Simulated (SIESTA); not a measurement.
# CuO (Tenorite) under changes of volume

One of the cells (10.135 Å³/atom); the others are scaled copies at fixed shape and fractional positions:

```xyz
4
Lattice="2.3418 -1.7113 0.0000 2.3418 1.7113 0.0000 -0.8500 0.0000 5.0579" Properties=species:S:1:pos:R:3 pbc="T T T"
Cu    0.7459   -0.8557    2.5289
Cu    1.1709    0.8557    0.0000
O     1.7043    0.2793    3.7934
O     2.1293   -0.2793    1.2645
```

| Property | Result |
| --- | --- |
| Program | SIESTA 5.4.2 |
| Functional | PBE |
| Potentials or basis | SG15 1.2 NC or PseudoDojo by element (PBE files) |
| Basis | DZP (energy shift 0.002 Ry) |
| Grid cutoff | 800 Ry |
| Energy shift | 0.002 Ry |
| k mesh | 10 × 10 × 5 |
| Occupations | fermi-dirac, width 0.05 eV |
| Spin | no spin polarisation |

```csv
volume (Å³/atom),energy over the lowest point (meV/atom),pressure (GPa),largest force (eV/Å)
9.527,73.02,23.3,0.209
9.730,46.77,18.2,0.144
9.932,27.03,13.1,0.087
10.135,13.29,8.8,0.024
10.338,?,?,?
10.540,0.42,1.8,0.137
10.743,0.00,-1.1,0.191
```

What does the run at 10.338 Å³/atom give?

Energy over the lowest point 4.67 meV/atom; pressure 5.0 GPa; largest force 0.103 eV/Å.

Worked out: A Birch-Murnaghan fit of order 3 (a polynomial in V^(-2/3)) to the other rows has its minimum at 10.66 Å³/atom with B0 = V·E''(V) = 148 GPa and B' = 6.3 at fixed shape and positions, which overstates the stiffness. It gives 4.60 meV/atom at 10.338 Å³/atom, against the run's 4.67, and -dE/dV = 5.0 GPa, against 5.0.

Energies are extrapolated to zero smearing.

Caveats: semicore shells carry a single zeta, which can move pressures by several GPa and volumes by a few percent; the basis of atomic orbitals isn't converged, which shifts pressures, moduli and gaps; the run has no spin polarisation.

Cost: 7 timed runs behind this (PBE single point; inputs of 4 atoms) took 41 to 48 s of wall time each (median 43 s), on one thread of Arm Neoverse V2. Launch command of the longest: `siesta < CuO.fdf > CuO.out 2>&1`. The hosts were shared with other jobs, which can slow a run.
